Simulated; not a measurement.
**InGa3N4: a hydrostatic pressure series**

An exercise on one series of results from a longer session: the logs are not shown, and one member is left open.

Computed with an electronic-structure code (DFT PBEsol, scalar-relativistic, plane waves, PAW, unless a step's input says otherwise).

1 further run of the same task is left out (set aside as unsound or not needed).

### The system as given

Symmetry: P3m1, No. 156, trigonal system. The conventional cell has a = 3.264 Å, b = 3.264 Å, c = 10.713 Å, α = 90.00°, β = 90.00°, γ = 120.00°. Around In (site symmetry 3m) lie 4 N at 2.08 to 2.17 Å. Ga (site symmetry 3m) has 4 N at 1.92 to 1.98 Å as nearest neighbours. Around Ga (site symmetry 3m) lie 4 N at 1.95 to 1.98 Å. N (site symmetry 3m) is surrounded by 1 Ga at 1.92 Å and 3 In at 2.08 Å. N (site symmetry 3m) is surrounded by 4 Ga at 1.95 to 1.98 Å. Around N (site symmetry 3m) lie 3 Ga at 1.98 Å and 1 In at 2.17 Å.

As a file:

```cif
data_structure
_symmetry_space_group_name_H-M 'P3m1'
_symmetry_Int_Tables_number 156
_cell_length_a 3.2640
_cell_length_b 3.2640
_cell_length_c 10.7134
_cell_angle_alpha 90.000
_cell_angle_beta 90.000
_cell_angle_gamma 120.000
_cell_volume 98.85
loop_
_atom_site_label
_atom_site_type_symbol
_atom_site_symmetry_multiplicity
_atom_site_Wyckoff_symbol
_atom_site_fract_x
_atom_site_fract_y
_atom_site_fract_z
_atom_site_occupancy
In1 In 1 a 0.00000 0.00000 0.99786 1
Ga1 Ga 1 c 0.66667 0.33333 0.25936 1
Ga2 Ga 1 c 0.66667 0.33333 0.73802 1
Ga3 Ga 1 a 0.00000 0.00000 0.49855 1
N1 N 1 c 0.66667 0.33333 0.07984 1
N2 N 1 c 0.66667 0.33333 0.55610 1
N3 N 1 a 0.00000 0.00000 0.31671 1
N4 N 1 a 0.00000 0.00000 0.79536 1
```

It goes back to an entry of the Materials Project, which need not be the stable form.

It is the result of an earlier relaxation at this level (volume 12.36 Å³/atom; gap on the mesh: 0.68 eV).

Set-up of the first run:

File input.yaml:

```yaml
crystal:
  lattice:
    - [3.263986298, 0.0, 0.0]
    - [-1.631993149, 2.8266950517, 0.0]
    - [0.0, 0.0, 10.713444289]
  atoms:
    - { symbol: In, position: [0.0, 0.0, 0.9978595314] }
    - { symbol: Ga, position: [0.6666666667, 0.3333333333, 0.2593647528] }
    - { symbol: Ga, position: [0.6666666667, 0.3333333333, 0.7380161632] }
    - { symbol: Ga, position: [0.0, 0.0, 0.4985515034] }
    - { symbol: "N", position: [0.6666666667, 0.3333333333, 0.0798371275] }
    - { symbol: "N", position: [0.6666666667, 0.3333333333, 0.5561001564] }
    - { symbol: "N", position: [0.0, 0.0, 0.3167078635] }
    - { symbol: "N", position: [0.0, 0.0, 0.7953639018] }
basis:
  ecutwfc: 420
kpoints:
  mp_grid: { grid: [12, 12, 4] }
  band_path: { path: [VBM, CBM], npoints: 2 }
hamiltonian:
  xc: pbesol
scf:
  occupations: { method: gaussian, width: 0.02 }
output:
  forces: true
  stress: true
  eigenvalues: true
checkpoint:
  read: start.run
  write: ck
  compress: false
  write_wavefunctions: false
  write_every: 100000
```

Run with:

```console
dft run input.yaml --threads 2 --pin off --max-ram 5120MiB --backend cpu --events-out ev --progress --plain --runs-dir out
```

Among the steps run: The gap over the whole zone; Relaxing at -1 GPa; The gap over the whole zone at -1 GPa; Relaxing at 1 GPa; Band edges over the zone at 1 GPa; Target pressure 4 GPa; Seeking the band edges at 4 GPa; 12 GPa; Band edges over the zone at 12 GPa; Relaxing at 25 GPa; Band edges over the zone at 25 GPa.

One of the session's tables, all rows but one given; the rest of the session is left out.

Lengths are those of the vectors of the cell that was run:

```
P (GPa)  V (Å³/atom)  a (Å)  b (Å)   c (Å)  ΔH (eV/atom)
     -1        12.43  3.271  3.271  10.733        -0.077
      0        12.36  3.264  3.264  10.713         0.000
      1        12.28  3.257  3.257  10.695         0.077
      4        12.08  3.239  3.239  10.641         0.305
     12            ?      ?      ?       ?             ?
     25        11.01  3.133  3.133  10.364         1.813
```

Q: Estimate the row for P (GPa) = 12 from the others.

Worked estimate for «V (Å³/atom)». A straight line through the neighbours (4, 12.08) and (25, 11.01) gives 12.08 + (11.01 − 12.08) × (12 − 4) / (25 − 4) = 11.67; a parabola fitted to 3 rows on both sides gives 11.60.

As computed: V (Å³/atom): 11.61; a (Å): 3.193; b (Å): 3.193; c (Å): 10.521; ΔH (eV/atom): 0.896. In «V (Å³/atom)» the line misses by +0.06 and the parabola by -0.01.

ΔH is E + PV over the energy at zero pressure; a, b and c are the vectors of the computed cell.

To keep in mind: Other structures may take over in this range; these runs cannot find them.

Timing: 10 of the runs behind this (inputs of 8 atoms) took 9.8 to 28 s of wall time each (median 15 s), on 2 threads of Intel Xeon 6975P-C (Granite Rapids). The hosts were shared, so the times are rough. The program was a development build.
